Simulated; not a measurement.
BaBiO₂Cl (I4mm) from a database structure, relaxed with r2SCAN+rVV10. Space group I4mm (No. 107), tetragonal; conventional cell a = 4.008 Å, c = 13.133 Å, 21.10 Å³ an atom. Ba has 4 O at 2.59 Å and 4 Cl at 3.27 Å; Bi has 4 O at 2.22 Å; Cl has 4 Ba at 3.27 Å; O has 2 Bi at 2.22 Å and 2 Ba at 2.59 Å.

```xyz
5
Lattice="-2.0041 2.0041 6.5667 2.0041 -2.0041 6.5667 2.0041 2.0041 -6.5667" Properties=species:S:1:pos:R:3 pbc="T T T"
Ba    0.0000    0.0000   11.3561
Bi    0.0000    0.0000    2.1916
Cl    0.0000    0.0000    6.4195
O     0.0000    2.0041    3.1498
O     2.0041    0.0000    3.1498
```

The questions ask for values computed with a plane-wave code on this geometry. Calculated for a static, non-magnetic cell.

Problem. Is there a gap with r2SCAN, and of what kind?

Solution. r2SCAN gives an indirect gap of 2.22 eV, from X to M; the least direct gap is 2.84 eV at M.

Problem. What does PBE+SOC give for the gap (10×10×10 mesh)?

Solution. PBE+SOC gives an indirect gap of 1.65 eV, from X–P (0.96 of the way from X) to k = (0.400, -1/2, -1/2); the least direct gap is 2.17 eV at k = (0.400, -1/2, -1/2). The gap differs by -0.57 eV from r2SCAN's.

Problem. Estimate the gap with HSE06 on 6×6×6.

Solution. The HSE06 gap is indirect, 2.99 eV (S₀–Γ (0.39 of the way from S₀) to M), below the direct gap of 3.66 eV at M. The gap differs by +0.77 eV from r2SCAN's.

Problem. What does DDH-PBE0 give for the gap (6×6×6 mesh)?

Solution. With DDH-PBE0 the valence top lies at S₀–Γ (0.39 of the way from S₀) and the conduction bottom at M, 3.41 eV higher; the smallest vertical gap, at M, is 4.07 eV. The share of exact exchange is 0.210. The gap differs by +1.19 eV from r2SCAN's.

Problem. How does the gap change from r2SCAN to PBE0 (6×6×6)?

Solution. PBE0 gives an indirect gap of 3.69 eV, from S₀–Γ (0.39 of the way from S₀) to M; the least direct gap is 4.36 eV at M. The gap differs by +1.46 eV from r2SCAN's.

Problem. Roughly how does the cost of the PBE+SOC run (10×10×10) compare with r2SCAN's (10×10×10)?

Solution. About 3 times as much (4 core-minutes against 70 core-seconds, on 4 threads of Arm Neoverse V1, on a shared host).

Only the levels marked +SOC include spin-orbit coupling.

Coordinates of k points refer to the reciprocal vectors of the primitive cell of the runs.

PBE's own run along the path (1.81 eV) came before the search for the edges and missed one, so it isn't listed. Run but not listed, since they were read on a mesh alone, on too coarse a mesh, or into states of the vacuum: LC-ωPBE.
